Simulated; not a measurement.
# GeSe (Pnma): a series of runs

The runs below take GeSe through relaxation of cell and atoms, single point, with revPBE+D4, PBE.

Program: an electronic-structure code. These are calculated values, not measurements. Logs are shortened: lines on timing, memory, paths and dates and some standing lists are left out, and cuts for length are marked.

## 1. Starting point

It takes space group Pnma (No. 62, orthorhombic). The conventional cell has a = 10.790 Å, b = 3.820 Å, c = 4.380 Å, α = 90.00°, β = 90.00°, γ = 90.00°. Se (site symmetry m) is surrounded by 3 Ge at 2.54 to 2.58 Å. Ge (site symmetry m) is surrounded by 3 Se at 2.54 to 2.58 Å.

## 2. Relaxation of cell and atoms, revPBE+D4

input.yaml

```yaml
crystal:
  lattice:
    - [10.79, 0.0, 0.0]
    - [0.0, 3.82, 0.0]
    - [0.0, 0.0, 4.38]
  atoms:
    - { symbol: Se, position: [0.148, 0.25, 0.503] }
    - { symbol: Se, position: [0.648, 0.25, 0.997] }
    - { symbol: Se, position: [0.352, 0.75, 0.003] }
    - { symbol: Se, position: [0.852, 0.75, 0.497] }
    - { symbol: Ge, position: [0.879, 0.25, 0.106] }
    - { symbol: Ge, position: [0.379, 0.25, 0.394] }
    - { symbol: Ge, position: [0.621, 0.75, 0.606] }
    - { symbol: Ge, position: [0.121, 0.75, 0.894] }
hamiltonian:
  xc: revpbe
  pseudopotentials: { kind: paw }
  dispersion: d4
kpoints:
  mp_grid: { grid: [3, 7, 6] }
scf:
  occupations: { method: fermi_dirac, width: 0.05 }
output:
  forces: true
  stress: true
  write_density: true
  write_potential: true
  elf: true
  volumetric_format: npy
relax:
  f_tol: 0.01
  max_steps: 40
  cell: { stress_tol: 0.05 }
```

Potentials or basis: built-in PAW.

Run with:

```bash
> dft run input.yaml --threads 2 --pin off --max-ram 5120MiB --backend cpu --events-out ev --progress --plain --runs-dir out
```

Output:

```text
Warning: RAYON_NUM_THREADS=2 ignored (pool sized by the plan → 2); use --threads N
Engine: dft, aarch64-unknown-linux-gnu
Pseudopotentials: kind: paw
Pseudopotential: Se, paw, valence charge 16, recommended cutoff 420 eV (normal), Se.paw
Pseudopotential: Ge, paw, valence charge 14, recommended cutoff 420 eV (normal), Ge.paw
Functional definition: revPBE
  parameter kappa = 1.245
  parameter beta = 0.06672455060314922
  exchange = pbe_x(kappa = kappa, mu = beta*pi^2/3)
  correlation = pbe_c(beta = beta)
Crystal: 8 atoms, lattice volume = 180.534 Å³
Basis set: ecut = 420 eV, 3547 PW (Γ), exchange–correlation on 150×54×60 points (8 copies of the dense FFT grid, shifted against one another)
Bands: 72, of which v1, the nominal top of the filled ones, is band 60 counted from 1 (59 counted from 0)
Symmetry: 8 space group operations
Space group: Pnma (ITA 62), of the structure as read, at distance tolerance 5.7e-5 Å
k-points: 32 of 126
Non-local potential: Se, projectors of the file, l = 0: 2, l = 1: 2, l = 2: 3, l = 3: 1
Non-local potential: Ge, projectors of the file, l = 0: 2, l = 1: 2, l = 2: 3, l = 3: 1
PAW form: soft (Blöchl's): semilocal exchange-correlation on the pseudo side does not see the compensation charge
PAW frozen core: Se, regenerated for the run's functional, and the local potential with it (the file was generated under x = pbe(κ = 0.804, μ = 0.2195149727645171), c = pbe(β = 0.06672455060314922))
PAW frozen core: Ge, regenerated for the run's functional, and the local potential with it (the file was generated under x = pbe(κ = 0.804, μ = 0.2195149727645171), c = pbe(β = 0.06672455060314922))
PAW one-centre angular grid: Se, 590 points (default); XC on 64 Gauss nodes
PAW one-centre angular grid: Ge, 590 points (default); XC on 64 Gauss nodes
Initial density: superposition of atomic densities (neutral atoms: chi_scale 0, normalization atom), corrected by the library's trained network
Initial wavefunctions: pseudopotential atomic-orbital guess
Functional: x = revpbe(κ = 1.245, μ = 0.2195149727645171), c = pbe(β = 0.06672455060314922)
SCF iter   1: F=—  HF=-39097.073615 eV  |F-HF|=—  |Δ(HF+E_count)|=         —  Δρ=1.96e-3  dr2=6.04e-3  ethr=1.77e-3  ⟨swp⟩=6.1  Hψ=8113  notcnv=0  defer=7
preconditioner: auto → Resta (q_TF=auto, 2.549 Å⁻¹)  ε∞=2.7  [insulator: Δε(μ)=0.665 eV  Ē_g=18.749 eV  σ=0.050 eV  W_gap=1.00  n_scr=56 (ndim 8)  ℏωp=24.7 eV  f_vac=0.000  D(μ)=0.00/eV (n_scr^D=0)  ε∞_Penn≈2.7]
SCF iter   2: F=—  HF=-39097.071575 eV  |F-HF|=—  |Δ(HF+E_count)|=   2.04e-3  Δρ=1.02e-3  dr2=1.62e-3  ethr=5.03e-6  ⟨swp⟩=2.0  Hψ=4576  notcnv=0  defer=43
SCF iter   3: F=—  HF=-39097.072163 eV  |F-HF|=—  |Δ(HF+E_count)|=   5.87e-4  Δρ=3.78e-4  dr2=2.11e-4  ethr=1.35e-6  ⟨swp⟩=2.8  Hψ=3938  notcnv=0  defer=43
SCF iter   4: F=—  HF=-39097.072284 eV  |F-HF|=—  |Δ(HF+E_count)|=   1.21e-4  Δρ=1.03e-4  dr2=2.08e-5  ethr=1.75e-7  ⟨swp⟩=2.0  Hψ=3492  notcnv=0  defer=43
SCF iter   5: F=—  HF=-39097.072259 eV  |F-HF|=—  |Δ(HF+E_count)|=   2.49e-5  Δρ=2.02e-5  dr2=7.85e-7  ethr=1.73e-8  ⟨swp⟩=2.0  Hψ=2826  notcnv=0  defer=43
SCF iter   6: F=—  HF=-39097.072260 eV  |F-HF|=—  |Δ(HF+E_count)|=   1.09e-6  Δρ=8.69e-6  dr2=1.23e-7  ethr=8.33e-11  ⟨swp⟩=8.2  Hψ=17882  notcnv=0
SCF iter   7: F=-39097.072260 eV  HF=-39097.072260 eV  |F-HF|=3.51e-9  |Δ(HF+E_count)|=   2.61e-8  Δρ=2.28e-6  dr2=9.01e-9  ethr=8.33e-11  ⟨swp⟩=8.0  Hψ=14586  notcnv=0
SCF 1 converged in 7 iterations: F = -39097.072260 eV  dr2 = 9.01e-9
relax step   1: F+E_penalty+E_count = -39097.07225987 eV  Δ(F+E_penalty+E_count) = +0.000e0 eV  max|allowed force component| = 2.566e-1 eV/Å  Δτ_max = 0.0000 Å  P = -0.237 GPa  Ω = 180.534 Å³  (7 SCF iters, dr2 threshold 1.00e-7 eV, accepted)
Crystal: 8 atoms, lattice volume = 165.215 Å³
Basis set: ecut = 420 eV, 3257 PW (Γ), exchange–correlation on 150×54×60 points (8 copies of the dense FFT grid, shifted against one another)
Initial density: handed on by an earlier stage of this run
Initial wavefunctions: those handed on with the density
[... 99 lines left out ...]
SCF converged after 6 iterations
Free energy (F): -39097.121100 eV
Harris-Foulkes:  -39097.121100 eV  (|F-HF|=7.28e-11)
Internal energy: -39097.120872 eV  (E = F + TS)
E sigma→0 (E₀):  -39097.120986 eV
Entropy (-TS):   -0.000229 eV (-0.029 meV/atom)
Fermi energy:    9.656443 eV
--- Per-component energies (eV) ---
  E_band       = -1999.317224
  E_kinetic    = 913.179128
  E_local      = -18286.119096  (includes V_loc(G=0)·N_el)
  E_nonlocal   = -731.511367
  E_hartree    = 8542.503645
  E_xc         = -720.010681
  E_vxc        = -650.050853  (∫ρ·V_xc dr)
  E_paw        = -15736.294213  (= ΣΔE_a)
  E_vpaw       = -329.821362  (= ΣTr[D̂ρ^β])
  E_aug_tail   = -0.001235  (compensation charges beyond the density's cutoff)
  E_ewald      = -13071.640250
  E_disp       = -5.914893  (pairwise vdW)
  E_core_change = -1.311910  (= ΣΔE_core)
  E_smearing   = -0.000229  (= −TS)
  E_closure    = 0.000000  (closes the sum)
  Σ components = -39097.121100   (vs F -39097.121100, Δ=0.00e0)
--- Forces (eV/Å), atoms counted from 1 ---
  atom   1  Se     0.00482825    -0.00000000    -0.00470530
  atom   2  Se     0.00482825     0.00000000     0.00470530
  atom   3  Se    -0.00482825    -0.00000000    -0.00470530
  atom   4  Se    -0.00482825     0.00000000     0.00470530
  atom   5  Ge    -0.00505844    -0.00000000    -0.00178057
  atom   6  Ge    -0.00505844     0.00000000     0.00178057
  atom   7  Ge     0.00505844    -0.00000000    -0.00178057
  atom   8  Ge     0.00505844     0.00000000     0.00178057
  max |Σ_I F_I| component: 8.67e-19 eV/Å
--- Stress (GPa, compression-positive) ---
       -0.003766       0.000000      -0.000000
        0.000000       0.002027      -0.000000
       -0.000000      -0.000000      -0.023049
  P = ⅓ Tr σ = -0.0083 GPa (-0.083 kbar)
--- Band table (eV; the first three rows and the last of 32) ---
  k-point 0: bands = ["-38.2876", "-38.2874", "-38.2874", "-38.2873", "-38.2862", "-38.2861", "-38.2858", "-38.2857", "-38.2565", "-38.2562", "-38.2561", "-38.2558", "-38.2541", "-38.2539", "-38.2538", "-38.2535", "-38.2443", "-38.2441", "-38.2437", "-38.2435", "-15.2791", "-15.2760", "-15.2744", "-15.2741", "-15.2730", "-15.2724", "-15.2723", "-15.2712", "-15.2498", "-15.2490", "-15.2456", "-15.2434", "-15.2433", "-15.2430", "-15.2268", "-15.2256", "-15.2241", "-15.2236", "-15.2226", "-15.2211", "-5.3367", "-4.8585", "-3.9572", "-3.1925", "1.2953", "2.0742", "3.3214", "3.9113", "3.9429", "5.5520", "5.6020", "5.7390", "5.8988", "6.3076", "7.0198", "7.4654", "7.8863", "8.1355", "8.4979", "9.0947", "9.8635", "12.1768", "12.1783", "12.2094", "12.4936", "12.9484", "13.0394", "13.8468", "14.2400", "14.6148", "15.0450", "15.5385"]
  k-point 1: bands = ["-38.2876", "-38.2874", "-38.2874", "-38.2873", "-38.2862", "-38.2861", "-38.2858", "-38.2857", "-38.2565", "-38.2561", "-38.2561", "-38.2558", "-38.2541", "-38.2539", "-38.2538", "-38.2536", "-38.2442", "-38.2441", "-38.2437", "-38.2436", "-15.2787", "-15.2756", "-15.2748", "-15.2743", "-15.2736", "-15.2725", "-15.2724", "-15.2714", "-15.2490", "-15.2479", "-15.2455", "-15.2434", "-15.2432", "-15.2430", "-15.2268", "-15.2255", "-15.2240", "-15.2239", "-15.2228", "-15.2213", "-5.1902", "-4.7218", "-3.9248", "-3.2318", "0.7843", "1.8625", "2.5798", "3.3903", "3.9198", "5.7585", "5.9192", "6.3039", "6.4717", "6.6997", "7.1230", "7.7865", "7.9140", "8.1159", "8.6424", "9.0559", "9.9338", "11.5097", "12.0741", "12.1785", "12.2288", "12.5862", "13.2694", "13.4264", "13.4709", "14.3504", "14.7369", "14.8114"]
  k-point 2: bands = ["-38.2876", "-38.2875", "-38.2874", "-38.2873", "-38.2861", "-38.2860", "-38.2859", "-38.2858", "-38.2564", "-38.2562", "-38.2560", "-38.2558", "-38.2541", "-38.2540", "-38.2537", "-38.2536", "-38.2441", "-38.2440", "-38.2439", "-38.2437", "-15.2776", "-15.2754", "-15.2750", "-15.2748", "-15.2746", "-15.2729", "-15.2726", "-15.2720", "-15.2468", "-15.2454", "-15.2452", "-15.2438", "-15.2437", "-15.2427", "-15.2267", "-15.2250", "-15.2250", "-15.2234", "-15.2233", "-15.2219", "-4.7890", "-4.3463", "-3.9560", "-3.4291", "0.1875", "1.2342", "1.5494", "2.5105", "4.3676", "6.0369", "6.4169", "6.9148", "7.2211", "7.2796", "7.4605", "7.8392", "7.9145", "8.7460", "8.7999", "9.4361", "10.4020", "10.5413", "10.9260", "11.1887", "11.7012", "12.0419", "12.4786", "12.6344", "13.0213", "13.5066", "14.4624", "15.4677"]
  k-point 31: bands = ["-38.2876", "-38.2876", "-38.2876", "-38.2876", "-38.2856", "-38.2856", "-38.2856", "-38.2856", "-38.2561", "-38.2561", "-38.2561", "-38.2561", "-38.2540", "-38.2540", "-38.2539", "-38.2539", "-38.2438", "-38.2438", "-38.2438", "-38.2438", "-15.2807", "-15.2807", "-15.2797", "-15.2797", "-15.2681", "-15.2681", "-15.2673", "-15.2673", "-15.2485", "-15.2485", "-15.2464", "-15.2464", "-15.2373", "-15.2373", "-15.2336", "-15.2336", "-15.2210", "-15.2210", "-15.2194", "-15.2194", "-3.5596", "-3.5596", "-3.4354", "-3.4354", "1.1986", "1.1986", "1.5787", "1.5787", "4.0049", "4.0049", "4.4065", "4.4065", "5.1094", "5.1094", "5.6570", "5.6570", "7.3864", "7.3864", "7.9149", "7.9149", "11.7324", "11.7324", "12.3542", "12.3542", "14.3678", "14.3678", "14.5610", "14.5610", "15.8585", "15.8585", "16.4325", "16.4325"]
--- Relaxed structure (7 steps of the walk, 6 accepted, 1 SCFs on fresh bases) ---
  F+E_penalty+E_count = -39097.12110035 eV   max|allowed force component| = 5.058e-3 eV/Å   (the final SCF, on the basis selected at the relaxed cell)
  cell:  # Å, volume = 175.9218 Å³
    - [10.715546818645505, 2.941515759216651e-33, 1.8384237784896319e-34]
    - [1.041390143144875e-33, 3.851583607622665, 2.603439790113214e-34]
    - [7.462739712497301e-35, 2.9850958849989206e-34, 4.262514713684624]
  atoms:
    - { symbol: Se, position: [0.1439989477568784, 0.25000000000000006, 0.4972225853628168] }
    - { symbol: Se, position: [0.6439989477568784, 0.25000000000000006, 1.0027774146371835] }
    - { symbol: Se, position: [0.3560010522431216, 0.75, -0.00277741463718318] }
    - { symbol: Se, position: [0.8560010522431215, 0.75, 0.5027774146371833] }
    - { symbol: Ge, position: [0.8808457072825544, 0.25000000000000006, 0.10154088100629512] }
    - { symbol: Ge, position: [0.3808457072825546, 0.25000000000000006, 0.39845911899370495] }
    - { symbol: Ge, position: [0.6191542927174455, 0.75, 0.6015408810062952] }
    - { symbol: Ge, position: [0.11915429271744549, 0.75, 0.898459118993705] }
```

Wall time 2.1 min (2 threads of Arm Neoverse V2, shared host); peak memory 0.67 GiB.

What came out:

| Quantity | Value |
| --- | --- |
| Free energy | -39097.1211 eV |
| Relaxed volume | 21.99 Å³/atom |
| Relaxed cell | a = 10.716 Å, b = 3.852 Å, c = 4.263 Å, α = 90.00°, β = 90.00°, γ = 90.00° |
| Space group after relaxing (to 0.05 Å) | Pnma (No. 62) |
| Energy gained by relaxing | 6.1 meV/atom |
| Ionic steps | 7 |
| Pressure after relaxing | 0.0 GPa |
| Largest force after relaxing | 0.007 eV/Å |
| Band gap on the k mesh | 0.43 eV, indirect (least direct gap 0.77 eV) |

Forces on the atoms (eV/Å):
```
Se   0.005  0.000 -0.005
Se   0.005  0.000  0.005
Se  -0.005  0.000 -0.005
Se  -0.005  0.000  0.005
Ge  -0.005  0.000 -0.002
Ge  -0.005  0.000  0.002
Ge   0.005  0.000 -0.002
Ge   0.005  0.000  0.002
```

The path:
```csv
step,energy change (eV),largest force (eV/Å),volume (Å³)
1,0.0000,0.2593,180.53
2,-0.0286,0.1641,178.04
3,-0.0476,0.0330,175.11
4,-0.0475,0.0171,176.96
5,-0.0492,0.0169,175.89
6,-0.0494,0.0067,175.92
7,-0.0488,0.0067,175.92
```

Final structure:
```
CELL_PARAMETERS angstrom
10.71555 0.00000 0.00000
0.00000 3.85158 0.00000
0.00000 0.00000 4.26251
ATOMIC_POSITIONS crystal
Se 0.14400 0.25000 0.49722
Se 0.64400 0.25000 0.00278
Se 0.35600 0.75000 0.99722
Se 0.85600 0.75000 0.50278
Ge 0.88085 0.25000 0.10154
Ge 0.38085 0.25000 0.39846
Ge 0.61915 0.75000 0.60154
Ge 0.11915 0.75000 0.89846
```

Levels at points of the mesh, in eV from the valence-band top:
```csv
k point,band 56,band 57,band 58,band 59,band 60,band 61,band 62,band 63,band 64,band 65
"(0.00, 0.00, 0.00)",-1.97,-1.55,-1.30,-0.94,-0.34,0.43,2.74,2.74,2.77,3.06
"(0.00, 0.00, -0.50)",-1.42,-1.03,-1.03,-0.44,-0.44,1.14,1.14,1.68,1.68,1.89
```

Caveat: odd divisions of the mesh miss points on the zone boundary, where band edges often lie, so the gap on the mesh can be too wide; the plane-wave basis is chosen anew once the cell has moved, so the energies of steps on either side of that aren't comparable; the PAW data sets come from PBE, with cores solved anew for the run's functional, which leaves a small shift of forces and pressure. A k mesh can miss the band edges.

## 3. Single point, PBE

input.yaml, as its differences from that of step 2:

```diff
@@ -15,5 +15,4 @@
 hamiltonian:
-  xc: revpbe
+  xc: pbe
   pseudopotentials: { kind: paw }
-  dispersion: d4
 kpoints:
@@ -22,2 +21,4 @@
   occupations: { method: fermi_dirac, width: 0.05 }
+basis:
+  ecutwfc: "600 eV"
 output:
@@ -25,2 +26,3 @@
   stress: true
+  eigenvalues: true
   write_density: true
@@ -29,5 +31 @@
   volumetric_format: npy
-relax:
-  f_tol: 0.01
-  max_steps: 40
-  cell: { stress_tol: 0.05 }
```

Potentials or basis: built-in PAW.

Run with:

```bash
> dft run input.yaml --threads 2 --pin off --max-ram 5120MiB --backend cpu --events-out ev --progress --plain --runs-dir out
```

It took 28 s on 2 threads of Arm Neoverse V2, shared host; peak memory 0.88 GiB.

It converged, with:

```yaml
Free_energy: -39057.9490 eV
Pressure: 3.2 GPa
Largest_force: 0.252 eV/Å
Band_gap_on_the_k_mesh: 0.64 eV, indirect (least direct gap 0.74 eV)
```

Forces on the atoms (eV/Å):
```
Se  -0.250  0.000 -0.028
Se  -0.250  0.000  0.028
Se   0.250  0.000 -0.028
Se   0.250  0.000  0.028
Ge   0.197  0.000 -0.028
Ge   0.197  0.000  0.028
Ge  -0.197  0.000 -0.028
Ge  -0.197  0.000  0.028
```

Stress tensor (GPa, compression positive):
```
3.82 0.00 0.00
0.00 3.17 0.00
0.00 0.00 2.58
```

Levels at points of the mesh, in eV from the valence-band top:
| k point | band 56 | band 57 | band 58 | band 59 | band 60 | band 61 | band 62 | band 63 | band 64 | band 65 |
| --- | --- | --- | --- | --- | --- | --- | --- | --- | --- | --- |
| (0.00, 0.00, 0.00) | -1.88 | -1.34 | -1.11 | -0.83 | -0.10 | 0.64 | 2.65 | 2.74 | 2.76 | 3.05 |
| (0.00, 0.00, -0.50) | -1.41 | -1.01 | -1.01 | -0.40 | -0.40 | 1.34 | 1.34 | 2.10 | 2.10 | 2.10 |

Caveat: odd divisions of the mesh miss points on the zone boundary, where band edges often lie, so the gap on the mesh can be too wide. A k mesh can miss the band edges.
